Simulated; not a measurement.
Write the native input for the program that does the following.

```yaml
Task: single point
Functional: PBEsol
Potentials_or_basis: built-in PAW
Cutoff: "420 eV (not typed: the program's choice for these potentials)"
k_mesh: 6 × 6 × 6
Occupations: fermi-dirac, width 0.05 eV
Spin: collinear spin, ferromagnetic start
Starting_moments: "[0.0, 4.5, 0.0, 0.0, 0.0] μB"
Fixed_moment: 4.5 μB
```

BaFeO3:

```
Ba Fe O
1.0
     4.02000    0.00000    0.00000
     0.00000    4.02000    0.00000
     0.00000    0.00000    4.02000
Ba Fe O
1 1 3
Direct
  0.00000 0.00000 0.00000
  0.50000 0.50000 0.50000
  0.50000 0.00000 0.50000
  0.00000 0.50000 0.50000
  0.50000 0.50000 0.00000
```

One way to write it, as run:

input.yaml

```yaml
crystal:
  lattice:
    - [4.02, 0.0, 0.0]
    - [0.0, 4.02, 0.0]
    - [0.0, 0.0, 4.02]
  atoms:
    - { symbol: Ba, position: [0.0, 0.0, 0.0] }
    - { symbol: Fe, position: [0.5, 0.5, 0.5], spin: 4.5 }
    - { symbol: O, position: [0.5, 0.0, 0.5] }
    - { symbol: O, position: [0.0, 0.5, 0.5] }
    - { symbol: O, position: [0.5, 0.5, 0.0] }
hamiltonian:
  xc: pbesol
  pseudopotentials: { kind: paw }
magnetization:
  spin_polarized: true
  initial_magnetization: 4.5
  spin_locking: { lock_magnetization: hard }
kpoints:
  mp_grid: { grid: [6, 6, 6] }
scf:
  occupations: { method: fermi_dirac, width: 0.05 }
  lower_state_search: "off"
output:
  forces: true
  stress: true
  eigenvalues: true
  write_density: true
  write_potential: true
  elf: true
  volumetric_format: npy
```

Potentials or basis: built-in PAW.

Run with:

```sh
$ dft run input.yaml --threads 2 --pin off --max-ram 5632MiB --backend cpu --events-out ev --progress --plain --runs-dir out
```

It gave:

```json
{"Pressure": "-9.0 GPa", "Net moment": "4.50 μB per cell", "Absolute moment": "4.51 μB per cell", "Site moments": "Ba +0.01; Fe +3.24; O +0.30 μB"}
```

Caveat: the pressure holds a Pulay correction of +0.6 GPa for the finite cutoff; the total moment is fixed, so each spin has its own Fermi level; a cell with one magnetic atom can't hold antiferromagnetic order, which such compounds often take; the PAW data sets come from PBE, with cores solved anew for the run's functional, which leaves a small shift of forces and pressure; the thresholds are loose for stress.

Wall time 1.4 s on 2 threads of AMD EPYC 9R45 96-Core Processor (Zen 5), on a shared host, peak memory 0.44 GiB.
